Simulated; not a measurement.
Runs of the program on TaC. It takes space group Fm-3m (No. 225, cubic). The conventional cell has a = 4.446 Å, b = 4.446 Å, c = 4.446 Å, α = 90.00°, β = 90.00°, γ = 90.00°. Ta (site symmetry m-3m) is surrounded by 6 C at 2.22 Å. C (site symmetry m-3m) is surrounded by 6 Ta at 2.22 Å.

```tsv
task	level	cell	k mesh	cutoff (eV)	smearing	basis error allowed	gap on the mesh (eV)	pressure (GPa)	relaxed volume (Å³/atom)
single point	PBE	as given	7 × 7 × 7	304	fermi-dirac 0.06 eV	0.002 eV/atom	none	6.6	-
relaxation of cell and atoms	RPBE	relaxed	10 × 10 × 10	-	fermi-dirac 0.05 eV	0.001 eV/atom	-	0.0	11.35
relaxation of cell and atoms	revPBE	relaxed	10 × 10 × 10	-	fermi-dirac 0.05 eV	0.001 eV/atom	-	0.0	11.31
single point	PBE	as given	10 × 10 × 10	330	gaussian 0.015 eV	0.001 eV/atom	none	6.5	-
single point	PBE	as given	10 × 10 × 10	330	gaussian 0.026 eV	0.001 eV/atom	none	6.5	-
relaxation of cell and atoms	PBE	relaxed	10 × 10 × 10	-	fermi-dirac 0.05 eV	0.001 eV/atom	-	0.0	(a)
```

Alike in all rows: potentials or basis all-electron LAPW, scalar-relativistic; no spin polarisation.

Question: Fill in the values left out.

Answer: (a) 11.20.

Caveats: the k mesh is thin for a metal, which can move the energy by tens of meV per atom (some runs).

A k mesh can miss the band edges, and the runs leave out spin-orbit coupling on Ta.

A gap of «none» marks a metal or a gap under the smearing width.

Wall time of the runs with 2 atoms in the input: PBE single point (3 runs), 4.7 to 10 s each; PBE cell relaxation, 33 s; revPBE cell relaxation, 34 s; RPBE cell relaxation, 34 s. They ran on one thread of Arm Neoverse V1. The times give a sense of scale, and aren't a controlled comparison. The hosts were shared, so the times are rough. The program was a development build.
